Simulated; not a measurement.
Runs of the program on SnAu (Yuanjiangite). Symmetry: P6_3/mmc, No. 194, hexagonal system. Conventional cell: a = 4.314 Å, b = 4.314 Å, c = 5.512 Å, α = 90.00°, β = 90.00°, γ = 120.00°. Around Au (site symmetry -3m) lie 2 Au at 2.76 Å and 6 Sn at 2.85 Å. Sn (site symmetry -6m2) is surrounded by 6 Au at 2.85 Å.

| task | level | cell | k mesh | cutoff (eV) | points for each segment of the path | mesh quality | gap on the mesh (eV) | pressure (GPa) | relaxed volume (Å³/atom) |
| --- | --- | --- | --- | --- | --- | --- | --- | --- | --- |
| relaxation of cell and atoms | BLYP+D3(BJ) | relaxed | 7 × 7 × 5 | 420 | - | not flagged | - | 0.0 | (a) |
| relaxation of cell and atoms | revPBE+D4 | relaxed | 7 × 7 × 5 | 420 | - | not flagged | - | 0.0 | 22.81 |
| single point | B3LYP | as given | 4 × 4 × 3 | 420 | - | coarse | none | (b) | - |
| band structure | HSE06 | as given | 4 × 4 × 3 | 420 | 4 | coarse | none | 3.7 | - |
| single point | r2SCAN50 | as given | 4 × 4 × 3 | 500 | - | coarse | none | -0.4 | - |

Alike in all rows: potentials or basis built-in PAW; no spin polarisation; smearing fermi-dirac 0.05 eV.

**Question.** Estimate the missing entries.

**Answer.** (a) 23.40; (b) 10.1.

Caveats: some runs use coarse meshes; the PAW data sets come from PBE, with cores solved anew for the run's functional, which leaves a small shift of forces and pressure; the thresholds are loose for stress (some runs); the plane-wave basis is chosen anew once the cell has moved, so the energies of steps on either side of that aren't comparable (some runs); spin-orbit coupling is left out, which moves the levels of the heavy elements (some runs).

A k mesh can miss the band edges, and the runs leave out spin-orbit coupling on Au, Sn.

A gap of «none» marks a metal or a gap under the smearing width.

Wall time of the runs with 4 atoms in the input: revPBE+D4 cell relaxation, 9.8 s; BLYP+D3(BJ) cell relaxation, 11 s; B3LYP single point, 17 s; r2SCAN50 single point, 38 s; HSE06 band structure, 2.8 min. They ran on 2 threads of various AMD EPYC and Intel Xeon processors. Launch command: `dft run input.yaml --threads 2 --pin off --max-ram 5632MiB --backend cpu --events-out ev --progress --plain --runs-dir out`. Each time covers all that its run computed. The hosts were shared, and the program was a development build.
